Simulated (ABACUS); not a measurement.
Runs of ABACUS 3.10.1 on C. The structure is cubic, space group Fd-3m (No. 227). The conventional cell has a = 3.567 Å, b = 3.567 Å, c = 3.567 Å, α = 90.00°, β = 90.00°, γ = 90.00°. C (site symmetry -43m) is surrounded by 4 C at 1.54 Å. This isn't the form of C at room conditions, which is graphite.

```csv
task,level,potentials or basis,cell,k mesh,cutoff (eV),optimiser,force threshold,max steps,cell moves,SCF threshold on the density,gap on the mesh (eV),pressure (GPa)
relaxation of cell and atoms,OLYP,"SPMS ONCV 1.0 PBE, plane waves",relaxed,10 × 10 × 10,1116,ASE FIRE,0.01 eV/Å,60,yes,1e-08,(c),0.0
single point,rPW86PBE,"SG15 ONCV 1.2 PBE, plane waves",as given,10 × 10 × 10,1116,-,-,-,-,1e-08,4.46,7.4
single point,PBE,"SG15 ONCV 1.2 PBE, TZDP LCAO (the cutoffs set its grid)",as given,12 × 12 × 12,1361,-,-,-,-,1e-07,4.21,(a)
single point,PBE,"unnamed-code NC PBE, DZP LCAO (the cutoffs set its grid)",as given,12 × 12 × 12,1361,-,-,-,-,1e-07,4.18,(b)
single point,MS2,"SG15 ONCV 1.2 PBE, plane waves",as given,8 × 8 × 8,1293,-,-,-,-,1e-08,5.30,115.4
single point,revTPSS,"SG15 ONCV 1.2 PBE, plane waves",as given,8 × 8 × 8,1293,-,-,-,-,1e-08,4.12,-1.3
```

Alike in all rows: no spin polarisation; smearing fermi-dirac 0.05 eV.

**Question.** Estimate the missing entries.

**Answer.** (a) 1.6; (b) 5.5; (c) 4.42.

Caveats: the potentials were made for another functional, which shifts forces and pressure (some runs); the atomic orbitals were generated for these runs and aren't a published set (some runs); the basis of atomic orbitals isn't converged, which shifts pressures, moduli and gaps (some runs); the pressure on the cell as given is tens of GPa (some runs).

A k mesh can miss the band edges.

Wall times with 2 atoms in the input: rPW86PBE band structure, 2.8 s; PBE band structure (2 runs), 3.7 to 4.7 s each; revTPSS band structure, 5.5 s; MS2 band structure, 6.9 s; OLYP cell relaxation, 14 s. They ran on 4 MPI ranks of various AMD EPYC and Intel Xeon processors. Each time covers all that its run computed. The hosts were shared, so the times are rough.
